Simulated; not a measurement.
Input deck for the program, then the block of the output on the nuclei.

The cell is a computed structure from the Materials Project (it need not be an observed phase), atoms as given.

```yaml
crystal:
  lattice:
    - [5.5546674825, 0.0, 0.0]
    - [-2.7773337412, 4.8104831494, 0.0]
    - [0.0, 0.0, 4.524383]
  atoms:
    - { symbol: Li, position: [0.6666666667, 0.3333333333, 0.0] }
    - { symbol: Li, position: [0.3333333333, 0.6666666667, 0.0] }
    - { symbol: H, position: [0.302442, 0.302442, 0.438321] }
    - { symbol: H, position: [0.697558, 0.697558, 0.561679] }
    - { symbol: H, position: [0.697558, 0.0, 0.438321] }
    - { symbol: H, position: [0.302442, 0.0, 0.561679] }
    - { symbol: H, position: [0.0, 0.697558, 0.438321] }
    - { symbol: H, position: [0.0, 0.302442, 0.561679] }
    - { symbol: Pt, position: [0.0, 0.0, 0.0] }
    - { symbol: O, position: [0.319857, 0.319857, 0.223527] }
    - { symbol: O, position: [0.680143, 0.680143, 0.776473] }
    - { symbol: O, position: [0.680143, 0.0, 0.223527] }
    - { symbol: O, position: [0.319857, 0.0, 0.776473] }
    - { symbol: O, position: [0.0, 0.680143, 0.223527] }
    - { symbol: O, position: [0.0, 0.319857, 0.776473] }
kpoints:
  mp_grid: { grid: [4, 4, 5] }
scf:
  occupations: { method: fermi_dirac, width: 0.02 }
hamiltonian:
  xc: r2scan
  pseudopotentials: { kind: paw }
output:
  forces: true
  stress: true
  populations: true
  efg:
    quadrupole_moments_barn: { Li: -0.0401, H: 0.00285783, O: -0.02558 }
    contact_densities: true
```

```sh
dft run input.yaml --threads 1 --pin off --max-ram 2560MiB --backend cpu --events-out ev --progress --plain --runs-dir out
```

Of the output, the block on the nuclei alone is shown; the set-up, the SCF iterations, energies, forces and stress are cut. One atom of each set with nearly equal values is shown.

```
--- PAW observables at the nuclei: V_zz in 10²¹ V/m², potentials from the cell's mean, atoms counted from 1 ---
  atom   1  Li V_zz =    +0.054250   η = 0.0000   by run symmetry: allowed   C_q = -0.0526 MHz
            electrostatic potential = -169.320395 V   contact ρ = 93.977921 e/Å³
  atom   3  H  V_zz =    +3.891932   η = 0.0788   by run symmetry: allowed   C_q = +0.2689 MHz
            electrostatic potential = -37.691232 V   contact ρ = 2.994511 e/Å³
  atom   9  Pt V_zz =    +4.887190   η = 0.0000   by run symmetry: allowed
            electrostatic potential = -16104.849230 V   contact ρ = 12079098.947032 e/Å³
  atom  10  O  V_zz =   -14.474268   η = 0.7638   by run symmetry: allowed   C_q = +8.9526 MHz
            electrostatic potential = -619.455761 V   contact ρ = 2151.747548 e/Å³
```

Hardware: 1 thread of Arm Neoverse V1 (aarch64; 8 cores open to the job, memory cap 2.5 GiB, no GPU), a shared host with a load of 0.7 a core. Wall time 22 s, CPU time 22 s, peak memory 0.75 GiB.

At this cell the principal stresses reach 6 GPa in size with r2SCAN, which can matter for small gradients. The largest force is 0.6 eV/Å, so the atoms aren't at the calculated equilibrium and relaxing them would move these values. Spin–orbit coupling is left out, which by the program's warning shifts gradients at and beside heavy atoms such as Pt by some per cent, and by up to a factor of two. With these PAW files V_zz is typically within 2 to 3 % of all-electron values, but misses above 10 % occur on Li, Pt.
